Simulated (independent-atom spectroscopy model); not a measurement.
Simulated without chemical shifts from Dirac-Slater cross sections, dipole angular factors and TPP-2M paths; analyser transmission is flat. The TPP-2M gap parameter is set to 0, which shortens the paths if the solid is an insulator. Listed are full shells bound by more than 14 eV, with kinetic energy above 150 eV and area above 1 % of the strongest (a doublet is listed only if both partners pass the cuts on binding and kinetic energy, and then whole if its stronger partner passes 1 %); Auger lines and the 2s levels of N, O and F are left out, and shallow levels are bands in real solids. Conditions: photon energy 1253.6 eV, 60° between source and analyser; density 3.318 g/cm³.

Question: Every element of the compound shows at least one peak. Which elements are present, and in what ratio?

```csv
binding energy (eV),relative intensity
18.3,4.6
34.8,3.3
43.2,11.5
46.3,5.9
75.0,5.5
280.0,77.5
284.2,53.2
294.6,28.0
297.3,14.3
378.6,20.4
461.5,53.0
483.3,25.8
532.0,100.0
586.1,17.7
```

In this model the signal per atom, relative to the largest, is 0.361 for the peak at 294.6, 1.00 for the peak at 280.0, 0.323 for the peak at 532.0.

Answer: KRuO₄. Assignments: 18.3 K 3p, 34.8 K 3s, 43.2 Ru 4p3/2, 46.3 Ru 4p1/2, 75.0 Ru 4s, 280.0 Ru 3d5/2, 284.2 Ru 3d3/2, 294.6 K 2p3/2, 297.3 K 2p1/2, 378.6 K 2s, 461.5 Ru 3p3/2, 483.3 Ru 3p1/2, 532.0 O 1s, 586.1 Ru 3s. Intensity over signal per atom gives K 28.0/0.361 ≈ 77, Ru 77.5/1.00 ≈ 77, O 100.0/0.323 ≈ 310, in the ratio 1 : 1 : 4.
